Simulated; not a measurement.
GaFe3N:

```
Ga Fe N
1.0
     3.72874    0.00000    0.00000
     0.00000    3.72874    0.00000
     0.00000    0.00000    3.72874
Ga Fe N
1 3 1
Direct
  0.50000 0.50000 0.50000
  0.00000 0.00000 0.50000
  0.00000 0.50000 0.00000
  0.50000 0.00000 0.00000
  0.00000 0.00000 0.00000
```

The cell comes from a database or a generator and needn't be the stable form of this composition.

```yaml
Program: an electronic-structure code
Task: single point
Functional: PBE
Potentials_or_basis: built-in PAW
Cutoff: "420 eV (not typed: the program's choice for these potentials)"
k_mesh: 7 × 7 × 7
Occupations: fermi-dirac, width 0.05 eV
Spin: collinear spin, ferromagnetic start
Starting_moments: "[0.0, 3.0, 3.0, 3.0, 0.0] μB"
```

On this cell: pressure 9.4 GPa; largest force zero by symmetry; net moment 4.81 μB per cell; site moments Ga -0.10; Fe +1.52; N +0.00 μB; band gap on the k mesh none (metal or under the smearing width).

The same run follows on a disturbed copy (atoms moved at random, drawn with an rms of 0.05 Å):

```
Ga Fe N
1.0
     3.72874    0.00000    0.00000
     0.00000    3.72874    0.00000
     0.00000    0.00000    3.72874
Ga Fe N
1 3 1
Direct
  0.50501 0.50206 0.52511
  0.99900 0.00137 0.49675
  0.00301 0.49819 0.00398
  0.51012 0.99677 0.99776
  0.01423 0.00127 0.00044
```

Q: What changes?

A: The energy (extrapolated to zero smearing) moves by +8.0 meV/atom; pressure 9.7 GPa; largest force 0.634 eV/Å; net moment 4.79 μB per cell; site moments Ga -0.09; Fe +1.51, +1.50; N -0.00 μB; band gap on the k mesh none (metal or under the smearing width).

Forces in eV/Å, atoms in the order of the input:
```
Ga  -0.023 -0.070 -0.630
Fe   0.171 -0.015  0.285
Fe   0.111  0.170  0.143
Fe   0.014  0.064  0.245
N   -0.272 -0.149 -0.043
```

Stress tensor (GPa, compression positive):
```
 9.69 -0.02  0.01
-0.02  9.75  0.09
 0.01  0.09  9.66
```

Caveats: only a ferromagnetic start was run, and an antiferromagnetic order may lie lower in energy.

Run times: of two timed runs behind this (PBE single point; inputs of 5 atoms), the shorter took 5.3 s of wall time and the longer 85 s, on 2 threads of Arm Neoverse V1. Launch command: `dft run input.yaml --threads 2 --pin off --max-ram 5120MiB --backend cpu --events-out ev --progress --plain --runs-dir out`. The hosts were shared, so the times are rough. The program was a development build.
